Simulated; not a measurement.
**CrN under changes of volume**

One of the cells (10.646 Å³/atom); the others are scaled copies at fixed shape and fractional positions:

```
Cr N
1.0
     0.00000    2.19986    2.19986
     2.19986    0.00000    2.19986
     2.19986    2.19986    0.00000
Cr N
1 1
Cartesian
  3.2998 3.2998 3.2998
  0.0000 0.0000 0.0000
```

The cell comes from a database or a generator and needn't be the stable form of this composition.

- Program: an electronic-structure code
- Functional: LDA
- Potentials or basis: built-in PAW
- Cutoff: 420 eV (not typed: the program's choice for these potentials)
- k mesh: 10 × 10 × 10
- Occupations: fermi-dirac, width 0.05 eV
- Spin: collinear spin, ferromagnetic start
- Starting moments: [3.0, 0.0] μB

| volume (Å³/atom) | energy over the lowest point (meV/atom) | pressure (GPa) | moment (μB per cell) |
| --- | --- | --- | --- |
| 10.007 | 0.00 | -8.0 | 1.26 |
| 10.220 | 13.21 | -11.6 | 1.42 |
| 10.433 | 30.44 | -14.7 | 1.57 |
| 10.646 | ? | ? | ? |
| 10.859 | 77.70 | -20.7 | 1.78 |
| 11.072 | 106.53 | -23.3 | 1.86 |
| 11.285 | 139.01 | -25.9 | 1.91 |

What does the run at 10.646 Å³/atom give?

Energy over the lowest point 52.08 meV/atom; pressure -18.0 GPa; moment 1.67 μB per cell.

Worked out: A Birch-Murnaghan fit of order 3 (a polynomial in V^(-2/3)) to the other rows has no minimum within the range. It gives 52.15 meV/atom at 10.646 Å³/atom, against the run's 52.08, and -dE/dV = -17.7 GPa, against -18.0. A parabola through the other rows of the moment, of slope 0.51 μB per Å³/atom there, gives 1.69 μB, against the run's 1.67.

Energies are extrapolated to zero smearing.

Caveats: a cell with one magnetic atom can't hold antiferromagnetic order, which such compounds often take; the PAW data sets come from PBE, with cores solved anew for the run's functional, which leaves a small shift of forces and pressure.

Timing: 7 timed runs behind this (LDA single point; inputs of 2 atoms) needed 4.1 to 6.4 s of wall time each (median 4.8 s), on one thread of Intel Xeon at 2.3 GHz. Launch command: `dft run input.yaml --threads 1 --pin off --max-ram 3584MiB --backend cpu --events-out ev --progress --plain --runs-dir out`. The hosts were shared, so the times are rough. The program was a development build.
